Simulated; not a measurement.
# Ti$_{3}$Hg, one cell by several methods

```
Ti Hg
1.0
     4.13995    0.00000    0.00000
     0.00000    4.13995    0.00000
     0.00000    0.00000    4.13995
Ti Hg
3 1
Direct
  0.50000 0.00000 0.50000
  0.00000 0.50000 0.50000
  0.50000 0.50000 0.00000
  0.00000 0.00000 0.00000
```

Atom numbers follow the list: Ti1, Ti2, Ti3, Hg4.

The cell is the one relaxed in the Materials Project (mp-2560), not relaxed further here; entries there can be hypothetical.

Spin–orbit coupling is left out, though it moves levels of the heavy atoms by tenths of an eV or more.

Levels of theory: DFT, PBEsol, PAW with the program's default frozen-core files, scalar-relativistic; DFT, PBEsol, all-electron PAW with datasets made for the crystal, scalar-relativistic; DFT, PBEsol, all-electron LAPW, scalar-relativistic.

For PAW: a Γ-centred 9×9×9 k mesh, Fermi–Dirac smearing of 0.03 eV, cutoff 420 eV, no spin polarisation; the PAW files were made with PBE, and the program remakes their frozen cores for this functional. The crystal-made all-electron datasets (AE datasets) take a cutoff of 260 eV at this cell. LAPW targets a basis error of 1 meV/atom. The runs share mesh, smearing and spin set-up. Plane-wave (PAW) pressures include the program's estimate of the Pulay term.

Stress and pressure are positive in compression.

No spin–orbit coupling: at heavy atoms the gradients can be off by tens of per cent for that reason.

In a metal, gradients converge slowly with the k mesh: the values move by tens of per cent from one mesh to another, at times in sign, so only the comparison on one mesh counts.

Levels count from the Fermi level.

```tsv
quantity	PAW	AE datasets	LAPW
pressure (GPa)	-5.27	-5.27	-5.27
highest filled level at Γ (eV)	-0.381	-0.380	-0.380
lowest empty level at Γ (eV)	1.637	1.638	1.638
highest filled level at X (eV)	-0.606	-0.607	-0.607
lowest empty level at X (eV)	0.602	0.602	0.603
highest filled level at M (eV)	-0.170	-0.170	-0.170
lowest empty level at M (eV)	0.963	0.963	0.963
field gradient Vzz at Ti1 (10²¹ V/m²)	-1.59	-1.72	–
```

PAW's pressure differs from the LAPW value by about 0.01 GPa or less. Datasets made for the crystal and LAPW share parts of one code, so their agreement isn't an independent check.

Run times: 3 timed runs behind this (inputs of 4 atoms) took 19 to 29 s of wall time each, on one thread of Intel Xeon 6975P-C (Granite Rapids). Launch command: `dft run input.yaml --threads 1 --pin off --max-ram 4096MiB --backend cpu --events-out ev --progress --plain --runs-dir out`. The hosts were shared, and the program was a development build.
